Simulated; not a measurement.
Crystal: Bi2Pd (Urvantsevite).

```
CELL_PARAMETERS angstrom
-1.68100 1.68100 6.49150
1.68100 -1.68100 6.49150
1.68100 1.68100 -6.49150
ATOMIC_POSITIONS crystal
Bi 0.63700 0.63700 0.00000
Bi 0.36300 0.36300 0.00000
Pd 0.00000 0.00000 0.00000
```

* Program: an electronic-structure code
* Task: relaxation of cell and atoms
* Functional: BLYP
* Dispersion: D4
* Potentials or basis: built-in PAW
* Cutoff: 420 eV (not typed: the program's choice for these potentials)
* k mesh: 11 × 11 × 11
* Occupations: fermi-dirac, width 0.05 eV
* Spin: no spin polarisation

At the start: volume 24.46 Å³/atom.

Task: Where does the relaxation end?

Result: It ends after 6 steps and the volume is 24.95 Å³/atom (+2.0 %); space group I4/mmm (No. 139, to 0.05 Å).

Step by step:
| step | energy change (eV) | largest force (eV/Å) | volume (Å³) |
| --- | --- | --- | --- |
| 1 | 0.0000 | 0.2567 | 73.37 |
| 2 | -0.0007 | 0.2945 | 76.10 |
| 3 | -0.0176 | 0.0122 | 75.13 |
| 4 | -0.0179 | 0.0043 | 74.79 |
| 5 | -0.0179 | 0.0005 | 74.86 |
| 6 | -0.0184 | 0.0005 | 74.86 |

Final structure:
```
CELL_PARAMETERS angstrom
-1.70344 1.70344 6.44984
1.70344 -1.70344 6.44984
1.70344 1.70344 -6.44984
ATOMIC_POSITIONS crystal
Bi 0.63866 0.63866 0.00000
Bi 0.36134 0.36134 0.00000
Pd 0.00000 0.00000 0.00000
```

Caveat: the plane-wave basis is chosen anew once the cell has moved, so the energies of steps on either side of that aren't comparable; the PAW data sets come from PBE, with cores solved anew for the run's functional, which leaves a small shift of forces and pressure.

Timing: the BLYP+D4 cell relaxation behind this (3 atoms in its input) took 36 s of wall time on 2 threads of Arm Neoverse V1, with a peak memory of 0.51 GiB. Launch command: `dft run input.yaml --threads 2 --pin off --max-ram 5632MiB --backend cpu --events-out ev --progress --plain --runs-dir out`. The host was shared with other jobs. The program was a development build.
